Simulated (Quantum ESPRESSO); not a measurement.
**MnI2 under changes of volume**

One of the cells (34.071 Å³/atom); the others are scaled copies at fixed shape and fractional positions:

```
I Mn
1.0
     4.16000    0.00000    0.00000
    -2.08000    3.60267    0.00000
     0.00000    0.00000    6.82000
I Mn
2 1
Direct
  0.66667 0.33333 0.75000
  0.33333 0.66667 0.25000
  0.00000 0.00000 0.00000
```

```yaml
Program: Quantum ESPRESSO 7.5
Functional: LDA
Potentials_or_basis: GBRV 1.5 LDA
Cutoff: 612 eV
Density_cutoff: 4898 eV
k_mesh: 7 × 7 × 4
Occupations: fermi-dirac, width 0.05 eV
Spin: collinear spin, ferromagnetic start
Starting_moments: "[0.0, 0.0, 4.0] μB"
```

```csv
volume (Å³/atom),energy over the lowest point (meV/atom),pressure (GPa),gap on the mesh (eV)
32.026,0.00,-2.4,0.67
32.708,11.11,-3.0,0.75
33.389,24.78,-3.6,0.82
34.071,40.68,-4.0,0.89
34.752,58.55,-4.5,0.95
35.433,78.13,-4.8,1.01
36.115,?,?,?
```

Task: What does the run at 36.115 Å³/atom give?

Result: Energy over the lowest point 99.23 meV/atom; pressure -5.2 GPa; gap on the mesh 1.07 eV.

Worked out: A Birch-Murnaghan fit of order 3 (a polynomial in V^(-2/3)) to the other rows has no minimum within the range. It gives 99.25 meV/atom at 36.115 Å³/atom, against the run's 99.23, and -dE/dV = -5.1 GPa, against -5.2. A straight line through the other rows of the gap, of slope 3.35 eV per unit of ln V, extrapolates to 1.08 eV, against the run's 1.07.

Energies are extrapolated to zero smearing.

Caveats: spin-orbit coupling is left out, which moves the levels of the heavy elements; an odd mesh through Γ misses points on the zone boundary, where band edges often lie.

Cost: 7 timed runs behind this (LDA single point; inputs of 3 atoms) took 25 to 29 s of wall time each (median 25 s), on 2 MPI ranks of AMD EPYC 9R45 (Zen 5). Launch command: `OMP_NUM_THREADS=1 mpirun -n 2 pw.x -nk 2 -in pw.in > pw.out`. The hosts were shared with other jobs.
